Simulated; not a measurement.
**Structure relaxation of YGa6**

Method: DFT PBE, scalar-relativistic, plane waves, PAW. Cutoff 420 eV, Γ-centred k mesh, Gaussian smearing, no spin polarisation in the final step.

The start is a database structure of YGa6, space group P4/nbm (No. 125).

```
Y Ga
1.0
     5.94700    0.00000    0.00000
     0.00000    5.94700    0.00000
     0.00000    0.00000    7.54900
Y Ga
2 12
Cartesian
  0.0000 2.9735 0.0000
  2.9735 0.0000 0.0000
  0.0000 0.0000 1.2154
  0.0000 0.0000 6.3336
  2.9735 2.9735 6.3336
  2.9735 2.9735 1.2154
  4.0790 1.1055 2.6271
  4.8415 4.0790 2.6271
  1.8680 4.8415 2.6271
  1.1055 1.8680 2.6271
  4.0790 4.8415 4.9219
  4.8415 1.8680 4.9219
  1.8680 1.1055 4.9219
  1.1055 4.0790 4.9219
```

Steps on the 6×6×6 mesh (14 atoms). 6 of 6 steps are shown, and the free energy counts from the last. Trial steps that were taken back and renewals of the plane-wave basis can be among the rows.

```
step  ΔF (meV/atom) V (Å³/atom) P (GPa) largest force component (eV/Å)
   1            4.9        19.07     1.65                           0.183
   2            1.4        19.52     0.00                           0.058
   3            0.2        19.44     0.13                           0.044
   4            1.0        19.57    -0.40                           0.135
   5            0.1        19.47     0.00                           0.007
   6            0.0        19.47     0.00                           0.007
```

A final relaxation ran on a 6×6×6 mesh. The relaxed crystal, P4/nbm (No. 125):

```cif
data_structure
_symmetry_space_group_name_H-M 'P4/nbm:1'
_symmetry_Int_Tables_number 125
_cell_length_a 5.9897
_cell_length_b 5.9897
_cell_length_c 7.5990
_cell_angle_alpha 90.000
_cell_angle_beta 90.000
_cell_angle_gamma 90.000
_cell_volume 272.63
loop_
_atom_site_label
_atom_site_type_symbol
_atom_site_symmetry_multiplicity
_atom_site_Wyckoff_symbol
_atom_site_fract_x
_atom_site_fract_y
_atom_site_fract_z
_atom_site_occupancy
Y1 Y 2 c 0.00000 0.50000 0.00000 1
Ga1 Ga 4 g 0.00000 0.00000 0.16176 1
Ga2 Ga 8 m 0.67820 0.17820 0.35214 1
```

| Property | Result |
| --- | --- |
| Volume per atom | 19.47 Å³ |
| Density | 6.18 g/cm³ |
| Energy over the elements | -0.32 eV/atom |
| Gap on the 6×6×6 mesh | 0 eV (a metal) |

The zero of energy is the elements' standard structures at the same level; no fitted shifts are applied.

The final run used a 6×6×6 mesh on its 14-atom cell and 0.10 eV smearing. For metals, differences of a few meV/atom aren't resolved.

A structure relaxed within its symmetry needn't be a true minimum.

Cost: 2 runs of about 9 core-minutes in all, on Arm Neoverse V2 (shared hosts).